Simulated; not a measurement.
**Compressing GeSe2**

Level of theory: DFT PBEsol, scalar-relativistic, plane waves, PAW. (420 eV cutoff, 8×8×8 k-mesh, Gaussian smearing of 0.02 eV, no spin polarisation)

Reference structure (relaxed):

```
CELL_PARAMETERS angstrom
-2.89070 2.89070 4.80980
2.89070 -2.89070 4.80980
2.89070 2.89070 -4.80980
ATOMIC_POSITIONS crystal
Ge 0.50000 0.50000 0.00000
Ge 0.25000 0.75000 0.50000
Se 0.37498 0.87608 0.00104
Se 0.12392 0.12496 0.49891
Se 0.87504 0.37394 0.99896
Se 0.62606 0.62502 0.50109
```

Cell and atoms are relaxed at each pressure within the symmetry of the start, at zero temperature, so transitions that lower the symmetry aren't seen. The k-mesh given is that at zero pressure and may differ at others. a, b and c are the lengths of the cell vectors above. Gaps are Kohn–Sham gaps over the whole zone.

| P (GPa) | V (Å³/atom) | V/V0 | a (Å) | b (Å) | c (Å) |
| --- | --- | --- | --- | --- | --- |
| -1 | 28.84 | 1.076 | 6.382 | 6.382 | 6.382 |
| 0 | 26.79 | 1.000 | 6.312 | 6.312 | 6.312 |
| 1 | 25.27 | 0.943 | 6.311 | 6.311 | 6.311 |
| 4 | 23.01 | 0.859 | 6.245 | 6.245 | 6.245 |
| 12 | 20.33 | 0.759 | 6.032 | 6.032 | 6.032 |

What bulk modulus and pressure derivative fit these points?

A third-order Birch–Murnaghan fit gives B0 = 15 GPa and B0' = 8.1.

What does pressure do to the gap?

The gaps are 1.60 eV at -1 GPa, 1.34 eV at 0 GPa, 1.04 eV at 1 GPa, 0.53 eV at 4 GPa, metal at 12 GPa. It closes between 4 and 12 GPa.

This form isn't the usual stable structure of the compound.

1 further run of this set didn't finish or converge.

Cost: 8 of the runs behind this (inputs of 6 atoms) took 50 s to 5.5 min of wall time each (median 3.9 min), on one thread of Intel Xeon Platinum 8488C (Sapphire Rapids). For example: PBEsol cell relaxation, 4.5 min. Launch command: `dft run input.yaml --threads 1 --pin off --max-ram 2560MiB --backend cpu --events-out ev --progress --plain --runs-dir out`. The hosts were shared with other jobs. The program was a development build.
